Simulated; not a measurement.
CaMn2P2

Level of theory: DFT, PBE with spin–orbit coupling, two-component spinors; plane waves to 420 eV with PAW datasets, 8×8×4 k-mesh, Gaussian smearing of 0.05 eV. The datasets are the program's generated set soft_2.

```xyz
5
Lattice="3.7875 0.0000 0.0000 -1.8938 3.2801 0.0000 0.0000 0.0000 6.7717" Properties=species:S:1:pos:R:3 pbc="T T T"
Ca    0.0000    0.0000    0.0000
Mn    0.0000    2.1867    4.1731
Mn    1.8938    1.0934    2.5985
P     1.8938    1.0934    4.8617
P     0.0000    2.1867    1.9100
```

The chain of runs began from a structure of the Materials Project database, expanded in volume; all values here are this work's own. Such entries can be computed or ordered models and not known phases.

Magnetic state: ferromagnetic, site spin moments Mn 1.83 μB, along [001] (Cartesian), which lowers the symmetry.

The run above is the reference. The same cell was run again with other input settings; several of them aren't fit for production, so the rows show the settings' effect and aren't properties of the material.

```tsv
keys changed	outcome	ΔE (meV/atom)	P (GPa)	gap on the mesh (eV)	cell moment (μB)	largest force component (eV/Å)	SCF iterations	rough core-seconds	new warnings
none (reference)	converged	0.0	0.0	metal	3.83	0.007	–	–	–
kpoints.mp_grid.grid: [8, 8, 4] → [5, 5, 3]; scf.algorithm: "direct_min"; basis.ecutwfc: 420 → "600 eV"	converged	-4.6	0.4	metal	4.00	0.052	15	210	–
basis.ecutwfc: 420 → "200 eV"; crystal.symmetry: {"detect": false}	converged	4179.0	4.9	metal	4.58	1.433	22	300	cutoff below recommended
kpoints.mp_grid.grid: [8, 8, 4] → [5, 5, 3]; accuracy: "high"	converged	-3.6	0.4	metal	4.00	0.052	16	40	–
scf.convergence.dr2_threshold: 1e-06	converged	0.0	0.0	metal	3.83	0.007	18	180	force scf threshold loose
scf.mixing.algorithm: "anderson"; scf.mixing.beta: 0.3	converged	0.0	0.0	metal	3.83	0.007	23	150	–
```

ΔE is the energy with the smearing extrapolated to zero. It is left out where the change alters the Hamiltonian or the spin treatment. The varied runs start from atomic densities (corrected by the program's trained start where that serves), with the default search for lower states unless a row changes it, while the reference went on from a saved state, so a magnet may end in another state whatever the setting.

Problem. What happens with these changes: hamiltonian.hubbard: {"sites": [{"species": "Mn", "l": "d", "u_eff": 3.0}], "double_counting": "fll"}; scf.n_extra_bands: 32; scf.occupations.method: "gaussian" → "fermi_dirac"; scf.occupations.width: 0.05 → 0.001?

Solution. outcome converged, P (GPa) 12.1, gap on the mesh (eV) metal, cell moment (μB) 6.31, largest force component (eV/Å) 1.463, SCF iterations 28, rough core-seconds 190, new warnings filled band counts differ across k points.

3 further runs (cut off, refused for memory, with changed atoms or starts, or in doubt) are left out.

Of the reference: Site moments are of spin, integrated over Gaussian weights of 0.5 Å, which gives about a tenth less on f atoms than spheres do. Only parallel moments were tried, so the real magnetic order may be another.

Hardware used for the timed runs behind this: 4 threads of Arm Neoverse V2. The hosts were shared, and the program was a development build.
